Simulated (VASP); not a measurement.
Crystal: CaHCl.

```
Ca Cl H
1.0
     3.85100    0.00000    0.00000
     0.00000    3.85100    0.00000
     0.00000    0.00000    6.86100
Ca Cl H
2 2 2
Direct
  0.50000 0.00000 0.85400
  0.00000 0.50000 0.14600
  0.50000 0.00000 0.30500
  0.00000 0.50000 0.69500
  0.50000 0.50000 0.00000
  0.00000 0.00000 0.00000
```

```yaml
Program: VASP 6.6.1
Task: relaxation of cell and atoms
Functional: LDA
Potentials_or_basis: VASP PAW LDA potentials, release 64 (Ca_sv, Cl, H)
Cutoff: 600 eV
k_mesh: 6 × 6 × 4
Occupations: gaussian, width 0.02 eV
Spin: no spin polarisation
```

At the start: pressure -0.5 GPa; volume 16.96 Å³/atom.

Q: Where does the relaxation end?

A: Over 22 steps the energy falls by 95.3 meV/atom and the volume is 15.32 Å³/atom (-9.6 %); space group P4/nmm (No. 129, to 0.05 Å).

The path:
| step | energy change (eV) | largest force (eV/Å) | pressure (GPa) | volume (Å³) |
| --- | --- | --- | --- | --- |
| 1 | 0.0000 | 1.0807 | -0.47 | 101.75 |
| 2 | -0.1308 | 0.8522 | -0.60 | 101.01 |
| 3 | -0.3584 | 0.6077 | -0.41 | 98.75 |
| 4 | -0.3650 | 0.6972 | -0.20 | 98.13 |
| 5 | -0.4363 | 0.5148 | -0.07 | 97.04 |
| 6 | -0.4702 | 0.3110 | 0.18 | 95.73 |
| 7 | -0.5059 | 0.1034 | -0.56 | 96.08 |
| 8 | -0.5065 | 0.1612 | -0.65 | 96.12 |
| 9 | -0.5216 | 0.2217 | 0.08 | 94.23 |
| 10 | -0.5299 | 0.2980 | 1.18 | 91.72 |
| 11 | -0.5369 | 0.2804 | 1.14 | 91.52 |
| 12 | -0.5539 | 0.2214 | 1.08 | 90.91 |
| 13 | -0.5563 | 0.0299 | 1.41 | 89.57 |
| 14 | -0.5619 | 0.1485 | 1.16 | 90.26 |
| 15 | -0.5621 | 0.1212 | 1.21 | 90.08 |
| 16 | -0.5691 | 0.0855 | 0.44 | 91.23 |
| 17 | -0.5706 | 0.0601 | -0.09 | 92.06 |
| 18 | -0.5712 | 0.0419 | -0.07 | 92.02 |
| 19 | -0.5719 | 0.0228 | 0.02 | 91.88 |
| 20 | -0.5719 | 0.0231 | 0.02 | 91.89 |
| 21 | -0.5719 | 0.0126 | 0.00 | 91.91 |
| 22 | -0.5719 | 0.0008 | -0.02 | 91.94 |

Final structure:
```
Ca Cl H
1.0
     3.72999    0.00000    0.00000
     0.00000    3.72999    0.00000
     0.00000    0.00000    6.60848
Ca Cl H
2 2 2
Cartesian
  1.8650 0.0000 5.3096
  0.0000 1.8650 1.2989
  1.8650 0.0000 2.3148
  0.0000 1.8650 4.2936
  1.8650 1.8650 0.0000
  0.0000 0.0000 0.0000
```

The LDA cell relaxation behind this (6 atoms in its input) needed 9.5 min on 2 MPI ranks of AMD EPYC 7R43 (Zen 3). Command: `mpirun -np 2 vasp_std > vasp.out`. The host was shared with other jobs.
